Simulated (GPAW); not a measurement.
# AlAs (F-43m) in GPAW: further runs

One crystal, AlAs, is run at these levels: PBE; tasks: single point.

Everything below comes from runs of GPAW 26.7.0. Logs are shortened: lines on timing, memory, paths and dates and some standing lists are left out, and cuts for length are marked. The log counts tension as positive stress, the text compression.

## (1) Starting point

It takes space group F-43m (No. 216, cubic). The conventional cell has a = 5.661 Å, b = 5.661 Å, c = 5.661 Å, α = 90.00°, β = 90.00°, γ = 90.00°. As (site symmetry -43m) is surrounded by 4 Al at 2.45 Å. Al (site symmetry -43m) is surrounded by 4 As at 2.45 Å.

## (2) Single point, PBE

The input, run.py:

```python
from ase import Atoms
from ase.dft.bandgap import bandgap
from ase.io import write
from ase.units import GPa
from gpaw import GPAW, PW

atoms = Atoms(['As', 'Al'],
              cell=[[0.0, 2.8304, 2.8304],
                    [2.8304, 0.0, 2.8304],
                    [2.8304, 2.8304, 0.0]],
              scaled_positions=[[0.75, 0.75, 0.75],
                                [0.0, 0.0, 0.0]],
              pbc=True)

calc = GPAW(mode=PW(400),
            xc='PBE',
            kpts={'size': (7, 7, 7), 'gamma': True},
            occupations={'name': 'fermi-dirac', 'width': 0.01},
            nbands=11,
            convergence={'density': 1e-05, 'energy': 1e-05},
            maxiter=150,
            txt='gpaw.txt')
atoms.calc = calc
energy = atoms.get_potential_energy()
forces = atoms.get_forces()
stress = atoms.get_stress()
calc.write('gs.gpw')
write('result.traj', atoms)
print(f'Energy: {energy:.6f} eV')
print('Forces (eV/A):')
print(forces.round(4))
print('Stress (GPa):', (stress / GPa).round(3))
print('Fermi level:', round(calc.get_fermi_level(), 4), 'eV')
print(f'Gap: {bandgap(calc)[0]:.4f} eV, direct: {bandgap(calc, direct=True)[0]:.4f} eV')
```

Potentials or basis: GPAW PAW data sets (gpaw-data 1.2.1), pw.

The run is started by

```bash
OMP_NUM_THREADS=1 python run.py
```

gpaw.txt:

```text
__  _  _
 | _ |_)|_||  |
 |__||  | ||/\| - 26.7.0

Input parameters:
  mode=PW(ecut=400.0),
  convergence={'density': 1e-05, 'energy': 1e-05},
  kpts=MonkhorstPack(size=(7, 7, 7), gamma=True),
  maxiter=150,
  nbands=11,
  occupations=Occupations(name='fermi-dirac', width=0.01),
  xc=XC(name='PBE')

Diagonalizing LCAO Hamiltonian
Converting LCAO to pw mode

                    As

       Al

Atoms  # Å, Bohr magnetons
|   | symbol |        x |        y |        z |    initial magnetic moments |
|---|--------|----------|----------|----------|-----------------------------|
| 0 |     As | 4.245600 | 4.245600 | 4.245600 | ( 0.0000,  0.0000,  0.0000) |
| 1 |     Al | 0.000000 | 0.000000 | 0.000000 | ( 0.0000,  0.0000,  0.0000) |

Unit cell  # Å
| periodic |        x |        y |        z |  lengths |    angles |
|----------|----------|----------|----------|----------|-----------|
|      yes | 0.000000 | 2.830400 | 2.830400 | 4.002790 | 60.000000 |
|      yes | 2.830400 | 0.000000 | 2.830400 | 4.002790 | 60.000000 |
|      yes | 2.830400 | 2.830400 | 0.000000 | 4.002790 | 60.000000 |

Number of symmetries: 24
Symmetry operations  # r_c * U_cc + t_c -> r_c
|    | kind |            matrix            |
|----|------|------------------------------|
|  0 |  E   |  1, 0, 0,  0, 1, 0,  0, 0, 1 |
|  1 |  σ   |  1, 0, 0,  0, 0, 1,  0, 1, 0 |
|  2 |  σ   |  1, 0,-1,  0, 1,-1,  0, 0,-1 |
|  3 |  C3  |  1, 0,-1,  0, 0,-1,  0, 1,-1 |
|  4 |  C3  |  1,-1, 0,  0,-1, 1,  0,-1, 0 |
|  5 |  σ   |  1,-1, 0,  0,-1, 0,  0,-1, 1 |
|  6 |  σ   |  0, 1, 0,  1, 0, 0,  0, 0, 1 |
|  7 |  C3  |  0, 1, 0,  0, 0, 1,  1, 0, 0 |
|  8 |  C2  |  0, 1,-1,  1, 0,-1,  0, 0,-1 |
|  9 |  S4  |  0, 1,-1,  0, 0,-1,  1, 0,-1 |
| 10 |  C3  |  0, 0, 1,  1, 0, 0,  0, 1, 0 |
| 11 |  σ   |  0, 0, 1,  0, 1, 0,  1, 0, 0 |
| 12 |  S4  |  0, 0,-1,  1, 0,-1,  0, 1,-1 |
| 13 |  C3  |  0, 0,-1,  0, 1,-1,  1, 0,-1 |
| 14 |  S4  |  0,-1, 1,  1,-1, 0,  0,-1, 0 |
| 15 |  C2  |  0,-1, 1,  0,-1, 0,  1,-1, 0 |
| 16 |  C3  |  0,-1, 0,  1,-1, 0,  0,-1, 1 |
| 17 |  S4  |  0,-1, 0,  0,-1, 1,  1,-1, 0 |
| 18 |  S4  | -1, 1, 0, -1, 0, 1, -1, 0, 0 |
| 19 |  C3  | -1, 1, 0, -1, 0, 0, -1, 0, 1 |
| 20 |  C3  | -1, 0, 1, -1, 1, 0, -1, 0, 0 |
| 21 |  S4  | -1, 0, 1, -1, 0, 0, -1, 1, 0 |
| 22 |  σ   | -1, 0, 0, -1, 1, 0, -1, 0, 1 |
| 23 |  C2  | -1, 0, 0, -1, 0, 1, -1, 1, 0 |

BZ-sampling:
  Number of BZ points: 343
  Number of IBZ points: 20

  Monkhorst-Pack size: [7, 7, 7]
  Monkhorst-Pack shift: [0, 0, 0]

K-points  # in reciprocal-cell coordinates
|     |                                coordinates |     weight |
|-----|--------------------------------------------|------------|
|   0 | (  0.00000000,   0.00000000,   0.00000000) | 0.00291545 |
|   1 | (  0.14285714,   0.14285714,   0.00000000) | 0.01749271 |
|   2 | (  0.14285714,   0.14285714,   0.14285714) | 0.02332362 |
|   3 | (  0.28571429,   0.14285714,   0.14285714) | 0.03498542 |
|   4 | (  0.28571429,   0.28571429,   0.00000000) | 0.01749271 |
|   5 | (  0.28571429,   0.28571429,   0.14285714) | 0.06997085 |
|   6 | (  0.28571429,   0.28571429,   0.28571429) | 0.02332362 |
|   7 | (  0.42857143,  -0.28571429,  -0.28571429) | 0.03498542 |
|   8 | (  0.42857143,   0.28571429,  -0.42857143) | 0.13994169 |
|   9 | (  0.42857143,   0.28571429,  -0.28571429) | 0.06997085 |
| ... |                                            |            |
|  19 | (  0.42857143,   0.42857143,   0.42857143) | 0.02332362 |

Plane wave coefficients: 869
Cutoff: 400.0 eV

Spin-components: 1 (collinear spins)
Bands:           11
Projectors:      10
Spin-degeneracy: 2
Datatype:        complex128

Density:
  Valence electrons: 8.0
  Components: 1
  Grid points: [20 20 20]
  Charge: 0.0  # |e|

Potential:
  Grid points: [20 20 20]

species:
  As:
    name:    Arsenic
    Z:       33.0
    valence: 5
    core:    28
    charge:  0.0  # [|e|]
    compensation charges:
      type: gauss
      rc: 0.33  # [Å]
      lmax: 2
    cutoffs:
      filter: 1.87  # [Å]
      core: 2.96  # [Å]
    projectors
    | kind |    occ | energy [eV] | rcut [Å] |
    |------|--------|-------------|----------|
    |   4s |  2.000 |     -14.487 |    1.058 |
    |   4p |  3.000 |      -5.196 |    1.058 |
    |    s |        |      12.725 |    1.058 |
    |    p |        |      22.016 |    1.058 |
    |    d |        |       0.000 |    1.058 |

    Using partial waves for As as LCAO basis

  Al:
    name:    Aluminium
    Z:       13.0
    valence: 3
    core:    10
    charge:  0.0  # [|e|]
    compensation charges:
      type: gauss
      rc: 0.34  # [Å]
      lmax: 2
    cutoffs:
      filter: 1.91  # [Å]
      core: 2.36  # [Å]
    projectors
    | kind |    occ | energy [eV] | rcut [Å] |
    |------|--------|-------------|----------|
    |   3s |  2.000 |      -7.753 |    1.085 |
    |   3p |  1.000 |      -2.712 |    1.085 |
    |    s |        |      19.459 |    1.085 |
    |    p |        |      24.499 |    1.085 |
    |    d |        |       0.000 |    1.085 |

    Using partial waves for Al as LCAO basis

Reference energy: -68106.396865  # eV

eigensolver:
  PPCG
  Converge bands: occupied
  niter=2

density mixing:
  MSR1-Mixer
  Pratt-step length: 0.05
  Maximum mixing coefficient: 0.75
  Old densities: 10
  SVD Regularization: 0.005
  Good broyden scale: 1.0
  Trust region scale: 1.0
  Backstep threshold: 4.0
  History deletion threshold: 6.0
  Fourier metric: weight=20.0, sigma=0.015

occupation numbers:
  Fermi-Dirac:
    width: 0.0100  # eV

poisson solver:
  ecut: 3200.0  # eV

xc functional:
  name: PBE with 2 nearest neighbor stencil

convergence criteria:
- Maximum integral of absolute [dens]ity change: 1e-05 electrons / valence electron
- Maximum [total energy] change in last 3 cyles: 1e-05 eV / valence electron
- Maximum integral of absolute [eigenst]ate change: 4e-08 eV^2 / valence electron
maximum number of iterations: 150

SCF iterations
|iter     | |      energy | eigst |  dens |
|---------|-|-------------|-------|-------|
|iter:   1| |   -9.473902 | -0.45 |       |
|iter:   2| |   -9.449633 | -2.66 | -0.83 |
|iter:   3| |   -9.346137 | -2.06 | -0.86 |
|iter:   4| |   -9.347230 | -3.50 | -1.46 |
|iter:   5| |   -9.347393 | -4.57 | -2.02 |
|iter:   6| |   -9.347403 | -6.14 | -2.83 |
|iter:   7| |   -9.347404c| -7.71c| -3.76 |
|iter:   8| |   -9.347404c| -8.56c| -4.18 |
|iter:   9| |   -9.347404c| -9.16c| -5.27c|

Converged in 9 steps
Energy contributions relative to reference atoms: (reference = -68106.396865)

Energy contributions:
  Kinetic:          19.523063
  Coulomb:         -17.295964
  Zero:             -0.015634
  External:          0.000000
  Xc:              -11.558869
  Entropy:          -0.000000
  Spinorbit:         0.000000
  ----------------------------
  Free energy:      -9.347404
  Extrapolated:     -9.347404

dipole moment: (-6.361024, -6.361024, -6.361024)  # |e|*Ang

Fermi level: 5.092
Eigenvalues  # (at kpt = [0.000, 0.000, 0.000])
| band index |      eig [eV] | occ [0-2] |
|------------|---------------|-----------|
|          0 |        -7.550 |     2.000 |
|          1 |         4.311 |     2.000 |
|          2 |         4.311 |     2.000 |
|          3 |         4.311 |     2.000 |
|          4 |         6.375 |     0.000 |
|          5 |         8.603 |     0.000 |
|          6 |         8.603 |     0.000 |
|          7 |         8.603 |     0.000 |
|          8 |        13.223 |     0.000 |
|          9 |        13.347 |     0.000 |
|         10 |        13.347 |     0.000 |

Gap: 1.542 eV
Transition (v -> c):
  (s=0, k=0, n=3, [0.00, 0.00, 0.00]) -> (s=0, k=16, n=4, [0.43, 0.43, 0.00])
Direct/indirect transitions are different
Direct gap: 2.064 eV
Transition at: (s=0, k=0, n=3, [0.00, 0.00, 0.00])

Forces  # eV/Ang
|        x |        y |       z |
|----------|----------|---------|
|  0.00000 | -0.00000 | 0.00000 |  # As   0
| -0.00000 | -0.00000 | 0.00000 |  # Al   1

Stress tensor  # eV/Ang^3
|         x |         y |         z |
|-----------|-----------|-----------|
| -0.018130 | -0.000000 | -0.000000 |
| -0.000000 | -0.018130 | -0.000000 |
| -0.000000 | -0.000000 | -0.018130 |

# Writing to gs.gpw (mode='')
```

It took 5.3 s on 1 thread of Arm Neoverse V1, shared host; peak memory 0.13 GiB.

The run converged, but some of its settings lie outside the range that counts as converged, so its numbers aren't taken as properties of the crystal.

Results:

| Item | Value |
| --- | --- |
| Free energy | -9.3474 eV |
| Pressure | 2.9 GPa |
| Band gap on the k mesh | 1.54 eV, indirect (least direct gap 2.06 eV) |

Caveat: the cutoff is short for stress and forces, so pressures can be off by a GPa or more; an odd mesh through Γ misses points on the zone boundary, where band edges often lie.

## (3) Single point, PBE (volume scaled by 0.96)

run.py, as its differences from that of step 2:

```diff
@@ -1,4 +1,5 @@
+import spglib
 from ase import Atoms
 from ase.dft.bandgap import bandgap
-from ase.io import write
+from ase.io import read, write
 from ase.units import GPa
@@ -6,9 +7,6 @@
 
-atoms = Atoms(['As', 'Al'],
-              cell=[[0.0, 2.8304, 2.8304],
-                    [2.8304, 0.0, 2.8304],
-                    [2.8304, 2.8304, 0.0]],
-              scaled_positions=[[0.75, 0.75, 0.75],
-                                [0.0, 0.0, 0.0]],
-              pbc=True)
+atoms = read('AlAs.cif')
+cell, positions, numbers = spglib.find_primitive(
+    (atoms.cell[:], atoms.get_scaled_positions(), atoms.numbers), symprec=1e-4)
+atoms = Atoms(numbers, cell=cell, scaled_positions=positions, pbc=True)
```

The input, AlAs.cif:

```cif
data_AlAs
_cell_length_a 5.58429332
_cell_length_b 5.58429332
_cell_length_c 5.58429332
_cell_angle_alpha 90.00000000
_cell_angle_beta 90.00000000
_cell_angle_gamma 90.00000000
_space_group_name_H-M_alt 'F-43m'
_space_group_name_Hall 'F -4 2 3'
_space_group_IT_number 216
loop_
_space_group_symop_operation_xyz
'x,y,z'
'y,-x,-z'
'-x,-y,z'
'-y,x,-z'
'x,-y,-z'
'y,x,z'
'-x,y,-z'
'-y,-x,z'
'z,x,y'
'-z,y,-x'
'z,-x,-y'
'-z,-y,x'
'-z,x,-y'
'z,y,x'
'-z,-x,y'
'z,-y,-x'
'y,z,x'
'-x,-z,y'
'-y,z,-x'
'x,-z,-y'
'-y,-z,x'
'x,z,y'
'y,-z,-x'
'-x,z,-y'
'x,y+1/2,z+1/2'
'y,-x+1/2,-z+1/2'
'-x,-y+1/2,z+1/2'
'-y,x+1/2,-z+1/2'
'x,-y+1/2,-z+1/2'
'y,x+1/2,z+1/2'
'-x,y+1/2,-z+1/2'
'-y,-x+1/2,z+1/2'
'z,x+1/2,y+1/2'
'-z,y+1/2,-x+1/2'
'z,-x+1/2,-y+1/2'
'-z,-y+1/2,x+1/2'
'-z,x+1/2,-y+1/2'
'z,y+1/2,x+1/2'
'-z,-x+1/2,y+1/2'
'z,-y+1/2,-x+1/2'
'y,z+1/2,x+1/2'
'-x,-z+1/2,y+1/2'
'-y,z+1/2,-x+1/2'
'x,-z+1/2,-y+1/2'
'-y,-z+1/2,x+1/2'
'x,z+1/2,y+1/2'
'y,-z+1/2,-x+1/2'
'-x,z+1/2,-y+1/2'
'x+1/2,y,z+1/2'
'y+1/2,-x,-z+1/2'
'-x+1/2,-y,z+1/2'
'-y+1/2,x,-z+1/2'
'x+1/2,-y,-z+1/2'
'y+1/2,x,z+1/2'
'-x+1/2,y,-z+1/2'
'-y+1/2,-x,z+1/2'
'z+1/2,x,y+1/2'
'-z+1/2,y,-x+1/2'
'z+1/2,-x,-y+1/2'
'-z+1/2,-y,x+1/2'
'-z+1/2,x,-y+1/2'
'z+1/2,y,x+1/2'
'-z+1/2,-x,y+1/2'
'z+1/2,-y,-x+1/2'
'y+1/2,z,x+1/2'
'-x+1/2,-z,y+1/2'
'-y+1/2,z,-x+1/2'
'x+1/2,-z,-y+1/2'
'-y+1/2,-z,x+1/2'
'x+1/2,z,y+1/2'
'y+1/2,-z,-x+1/2'
'-x+1/2,z,-y+1/2'
'x+1/2,y+1/2,z'
'y+1/2,-x+1/2,-z'
'-x+1/2,-y+1/2,z'
'-y+1/2,x+1/2,-z'
'x+1/2,-y+1/2,-z'
'y+1/2,x+1/2,z'
'-x+1/2,y+1/2,-z'
'-y+1/2,-x+1/2,z'
'z+1/2,x+1/2,y'
'-z+1/2,y+1/2,-x'
'z+1/2,-x+1/2,-y'
'-z+1/2,-y+1/2,x'
'-z+1/2,x+1/2,-y'
'z+1/2,y+1/2,x'
'-z+1/2,-x+1/2,y'
'z+1/2,-y+1/2,-x'
'y+1/2,z+1/2,x'
'-x+1/2,-z+1/2,y'
'-y+1/2,z+1/2,-x'
'x+1/2,-z+1/2,-y'
'-y+1/2,-z+1/2,x'
'x+1/2,z+1/2,y'
'y+1/2,-z+1/2,-x'
'-x+1/2,z+1/2,-y'
loop_
_atom_site_label
_atom_site_type_symbol
_atom_site_symmetry_multiplicity
_atom_site_Wyckoff_symbol
_atom_site_fract_x
_atom_site_fract_y
_atom_site_fract_z
_atom_site_occupancy
As1 As 4 c 0.2500000000 0.2500000000 0.2500000000 1
Al1 Al 4 a 0.0000000000 0.0000000000 0.0000000000 1
```

Potentials or basis: GPAW PAW data sets (gpaw-data 1.2.1), pw.

The run is started by

```bash
OMP_NUM_THREADS=1 python run.py
```

gpaw.txt:

```text
__  _  _
 | _ |_)|_||  |
 |__||  | ||/\| - 26.7.0

Input parameters:
  mode=PW(ecut=400.0),
  convergence={'density': 1e-05, 'energy': 1e-05},
  kpts=MonkhorstPack(size=(7, 7, 7), gamma=True),
  maxiter=150,
  nbands=11,
  occupations=Occupations(name='fermi-dirac', width=0.01),
  xc=XC(name='PBE')

Diagonalizing LCAO Hamiltonian
Converting LCAO to pw mode

           As

       Al

Atoms  # Å, Bohr magnetons
|   | symbol |        x |        y |        z |    initial magnetic moments |
|---|--------|----------|----------|----------|-----------------------------|
| 0 |     As | 1.396073 | 1.396073 | 1.396073 | ( 0.0000,  0.0000,  0.0000) |
| 1 |     Al | 0.000000 | 0.000000 | 0.000000 | ( 0.0000,  0.0000,  0.0000) |

Unit cell  # Å
| periodic |        x |        y |        z |  lengths |    angles |
|----------|----------|----------|----------|----------|-----------|
|      yes | 0.000000 | 2.792147 | 2.792147 | 3.948692 | 60.000000 |
[... 175 lines left out ...]
  Coulomb:         -20.941128
  Zero:             -0.018793
  External:          0.000000
  Xc:              -12.314686
  Entropy:          -0.000000
  Spinorbit:         0.000000
  ----------------------------
  Free energy:      -9.295000
  Extrapolated:     -9.295000

dipole moment: (-12.943889, -12.943889, -12.943889)  # |e|*Ang

Fermi level: 5.624
Eigenvalues  # (at kpt = [0.000, 0.000, 0.000])
| band index |      eig [eV] | occ [0-2] |
|------------|---------------|-----------|
|          0 |        -7.414 |     2.000 |
|          1 |         4.682 |     2.000 |
|          2 |         4.682 |     2.000 |
|          3 |         4.682 |     2.000 |
|          4 |         7.075 |     0.000 |
|          5 |         9.045 |     0.000 |
|          6 |         9.045 |     0.000 |
|          7 |         9.045 |     0.000 |
|          8 |        13.800 |     0.000 |
|          9 |        13.800 |     0.000 |
|         10 |        13.824 |     0.000 |

Gap: 1.476 eV
Transition (v -> c):
  (s=0, k=0, n=3, [0.00, 0.00, 0.00]) -> (s=0, k=16, n=4, [0.43, 0.43, 0.00])
Direct/indirect transitions are different
Direct gap: 2.393 eV
Transition at: (s=0, k=0, n=3, [0.00, 0.00, 0.00])

Forces  # eV/Ang
|        x |       y |        z |
|----------|---------|----------|
|  0.00000 | 0.00000 |  0.00000 |  # As   0
| -0.00000 | 0.00000 | -0.00000 |  # Al   1

Stress tensor  # eV/Ang^3
|         x |         y |         z |
|-----------|-----------|-----------|
| -0.040222 |  0.000000 |  0.000000 |
|  0.000000 | -0.040222 |  0.000000 |
|  0.000000 |  0.000000 | -0.040222 |

# Writing to gs.gpw (mode='')
```

stdout:

```text
Energy: -9.295000 eV
Forces (eV/A):
[[ 0.  0.  0.]
 [-0.  0. -0.]]
Stress (GPa): [-6.444 -6.444 -6.444  0.     0.     0.   ]
Fermi level: 5.6238 eV
Gap: 1.4764 eV, direct: 2.3929 eV
```

Run time: 5 s. Hardware: 1 thread of Arm Neoverse V1, shared host; peak memory 0.13 GiB.

The run converged, but some of its settings lie outside the range that counts as converged, so its numbers aren't taken as properties of the crystal.

What came out:

- Free energy: -9.2950 eV
- Pressure: 6.4 GPa
- Band gap on the k mesh: 1.48 eV, indirect (least direct gap 2.39 eV)

Caveat: the cutoff is short for stress and forces, so pressures can be off by a GPa or more; an odd mesh through Γ misses points on the zone boundary, where band edges often lie.
